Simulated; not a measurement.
Runs of the program on CdSe. It takes space group F-43m (No. 216, cubic). The conventional cell has a = 6.141 Å, b = 6.141 Å, c = 6.141 Å, α = 90.00°, β = 90.00°, γ = 90.00°. Around Cd (site symmetry -43m) lie 4 Se at 2.66 Å. Se (site symmetry -43m) has 4 Cd at 2.66 Å as nearest neighbours. Measurements of this composition are mostly on another form, of space group No. 186.

```tsv
task	level	cell	k mesh	cutoff (eV)	smearing	basis error allowed	gap on the mesh (eV)	pressure (GPa)	relaxed volume (Å³/atom)
relaxation of cell and atoms	BLYP+D3(BJ)	relaxed	8 × 8 × 8	-	fermi-dirac 0.05 eV	0.001 eV/atom	0.50	0.0	28.59
relaxation of cell and atoms	PBE+D3(BJ)	relaxed	8 × 8 × 8	-	fermi-dirac 0.05 eV	0.001 eV/atom	0.58	0.0	28.55
elastic constants	PBEsol	as given	6 × 6 × 6	288	fermi-dirac 0.05 eV	0.001 eV/atom	(a)	(b)	-
band structure	r2SCAN	as given	8 × 8 × 8	266	fermi-dirac 0.05 eV	0.001 eV/atom	1.04	-0.2	-
band structure	revPBE	as given	8 × 8 × 8	266	fermi-dirac 0.05 eV	0.001 eV/atom	0.68	2.7	-
single point	PBEsol	atoms moved at random, drawn with an rms of 0.15 Å	8 × 8 × 8	387	gaussian 0.1 eV	0.001 eV/atom	0.56	3.3	-
single point	PBE	as given	5 × 5 × 5	225	fermi-dirac 0.02 eV	0.004 eV/atom	0.55	1.4	-
band structure	PBE	as given	8 × 8 × 8	266	fermi-dirac 0.05 eV	0.001 eV/atom	0.55	1.3	-
```

Alike in all rows: potentials or basis all-electron LAPW, scalar-relativistic; no spin polarisation.

Q: Estimate the missing entries.

A: (a) 0.42; (b) -1.4.

Caveats: forces of over 1 eV/Å show positions far from the minimum, so gaps and moduli don't describe the material at rest (some runs).

A k mesh can miss the band edges, and the runs leave out spin-orbit coupling on Cd, Se.

The runs don't all hold the same shells in valence.

Cost: 8 timed runs behind this (inputs of 2 atoms) took 5 s to 3.3 min of wall time each (median 30 s), on one thread of various Arm Neoverse and Intel Xeon processors. Of these: PBE single point, 5 s; revPBE band structure, 19 s; r2SCAN band structure, 27 s; PBE+D3(BJ) cell relaxation, 34 s; PBEsol elastic-constant run, 93 s; PBEsol single point, 3.3 min. This isn't a like-for-like benchmark. The hosts were shared, and the program was a development build.
